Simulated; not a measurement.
K2ZrB2O6, relaxation

input.yaml:

```yaml
crystal:
  lattice:
    - [2.634663, 4.563368, 0.0]
    - [-2.634663, 4.563368, 0.0]
    - [0.0, -3.042245, 5.824216]
  atoms:
    - { symbol: Zr, position: [0.0, 0.0, 0.0] }
    - { symbol: K, position: [0.20963, 0.20963, 0.62889] }
    - { symbol: K, position: [0.79037, 0.79037, 0.37111] }
    - { symbol: B, position: [0.4033, 0.4034, 0.21] }
    - { symbol: B, position: [0.5967, 0.5966, 0.79] }
    - { symbol: O, position: [0.25359, 0.25359, 0.21267] }
    - { symbol: O, position: [0.70549, 0.25359, 0.21267] }
    - { symbol: O, position: [0.25359, 0.70549, 0.21267] }
    - { symbol: O, position: [0.29451, 0.74641, 0.78733] }
    - { symbol: O, position: [0.74641, 0.74641, 0.78733] }
    - { symbol: O, position: [0.74641, 0.29451, 0.78733] }
  symmetry: { tolerance: 0.0003 }
kpoints:
  mp_grid: { grid: [5, 5, 5], shift: [0, 0, 0] }
magnetization:
  spin_polarized: false
scf:
  occupations: { method: fermi_dirac, width: 0.0484 }
  lower_state_search: "off"
hamiltonian:
  pseudopotentials: { kind: paw }
  xc: pbe
basis:
  ecutwfc: 420
  fft_grid_basis: typed
relax:
  max_steps: 80
  cell: { p_target: 0.0 }
  f_tol: 0.03
output:
  forces: true
  stress: true
  eigenvalues: true
  bader: true
  populations: true
  elf: true
  write_potential: true
  volumetric_format: npy
  dos:
    e_range: [-12, 8]
    de: 0.05
    projected: { site_lists: { B: [B], K: [K], O: [O], Zr: [Zr] } }
checkpoint:
  read: saved_state
```

Launch command:

```bash
dft run input.yaml --threads 2 --pin off --max-ram 2560MiB --backend cpu --events-out ev --progress --plain --runs-dir out
```

Origin of the cell: a database entry, scaled a little.

The saved state is a converged single point of the same cell.

Steps («new basis» is an SCF on plane waves selected anew at the same cell):

```json
{"step": "1", "ΔF (meV/atom)": "0.0", "max force component (eV/Å)": "0.141", "P (GPa)": "5.19", "volume (Å³)": "140.05", "SCF iterations": "5", "step was": "accepted"}
{"step": "2", "ΔF (meV/atom)": "-2.4", "max force component (eV/Å)": "0.281", "P (GPa)": "-0.83", "volume (Å³)": "149.99", "SCF iterations": "6", "step was": "accepted"}
{"step": "3", "ΔF (meV/atom)": "-5.2", "max force component (eV/Å)": "0.239", "P (GPa)": "0.09", "volume (Å³)": "147.07", "SCF iterations": "6", "step was": "accepted"}
{"step": "4", "ΔF (meV/atom)": "-5.6", "max force component (eV/Å)": "0.179", "P (GPa)": "0.40", "volume (Å³)": "145.49", "SCF iterations": "6", "step was": "rejected"}
{"step": "5", "ΔF (meV/atom)": "-5.8", "max force component (eV/Å)": "0.114", "P (GPa)": "0.04", "volume (Å³)": "146.46", "SCF iterations": "9", "step was": "accepted"}
{"step": "6", "ΔF (meV/atom)": "-5.9", "max force component (eV/Å)": "0.014", "P (GPa)": "-0.02", "volume (Å³)": "146.41", "SCF iterations": "5", "step was": "accepted"}
{"step": "7", "ΔF (meV/atom)": "-5.9", "max force component (eV/Å)": "0.005", "P (GPa)": "-0.02", "volume (Å³)": "146.51", "SCF iterations": "6", "step was": "accepted"}
{"step": "8", "ΔF (meV/atom)": "-8.4", "max force component (eV/Å)": "0.005", "P (GPa)": "0.30", "volume (Å³)": "146.51", "SCF iterations": "6", "step was": "new basis"}
{"step": "9", "ΔF (meV/atom)": "-8.2", "max force component (eV/Å)": "0.003", "P (GPa)": "0.06", "volume (Å³)": "147.32", "SCF iterations": "5", "step was": "accepted"}
{"step": "10", "ΔF (meV/atom)": "-8.2", "max force component (eV/Å)": "0.001", "P (GPa)": "0.00", "volume (Å³)": "147.50", "SCF iterations": "5", "step was": "accepted"}
{"step": "11", "ΔF (meV/atom)": "-8.5", "max force component (eV/Å)": "0.001", "P (GPa)": "0.02", "volume (Å³)": "147.50", "SCF iterations": "5", "step was": "new basis"}
{"step": "12", "ΔF (meV/atom)": "-8.5", "max force component (eV/Å)": "0.001", "P (GPa)": "0.00", "volume (Å³)": "147.61", "SCF iterations": "5", "step was": "accepted"}
{"step": "13", "ΔF (meV/atom)": "-8.5", "max force component (eV/Å)": "0.001", "P (GPa)": "0.00", "volume (Å³)": "147.61", "SCF iterations": "4", "step was": "new basis"}
```

Before:

Space group R-3m (No. 166); the run's cell has a = 5.269 Å, b = 5.269 Å, c = 6.571 Å, α = 113.64°, β = 113.64°, γ = 60.00°. Shortest distances: B–O 1.37 Å, O–Zr 2.08 Å, O–O 2.38 Å, K–O 2.80 Å, B–K 3.18 Å, B–Zr 3.28 Å.

The relaxed structure.

Space group R-3m (No. 166); the run's cell has a = 5.335 Å, b = 5.335 Å, c = 6.735 Å, α = 113.33°, β = 113.33°, γ = 60.00°. Shortest distances: B–O 1.39 Å, O–Zr 2.10 Å, O–O 2.40 Å, K–O 2.83 Å, B–K 3.23 Å, B–Zr 3.32 Å.

```yaml
crystal:
  lattice:
    - [2.66740, 4.62007, 0.00000]
    - [-2.66740, 4.62007, 0.00000]
    - [0.00000, -3.08005, 5.98911]
  atoms:
    - { symbol: Zr, position: [0.00000, 0.00000, 0.00000] }
    - { symbol: K, position: [0.21111, 0.21111, 0.63332] }
    - { symbol: K, position: [0.78889, 0.78889, 0.36668] }
    - { symbol: B, position: [0.40213, 0.40213, 0.20640] }
    - { symbol: B, position: [0.59787, 0.59787, 0.79360] }
    - { symbol: O, position: [0.25279, 0.25279, 0.20843] }
    - { symbol: O, position: [0.70286, 0.25279, 0.20843] }
    - { symbol: O, position: [0.25279, 0.70286, 0.20843] }
    - { symbol: O, position: [0.29714, 0.74721, 0.79157] }
    - { symbol: O, position: [0.74721, 0.74721, 0.79157] }
    - { symbol: O, position: [0.74721, 0.29714, 0.79157] }
```

- Free energy lowered by: 8.5 meV/atom
- Volume change: 5.40 %
- Final pressure: 0.00 GPa
- Relaxation steps listed: 13
- Formation energy (elements under the same functional, gases as molecules, uncorrected): -2.622 eV/atom
- Gap on the mesh: 3.54 eV

Caveats: the relaxation held the start's symmetry, so the end may be a saddle point.

It ran for 190 s of wall time on 2 CPU thread(s) of a shared host, from a saved density.
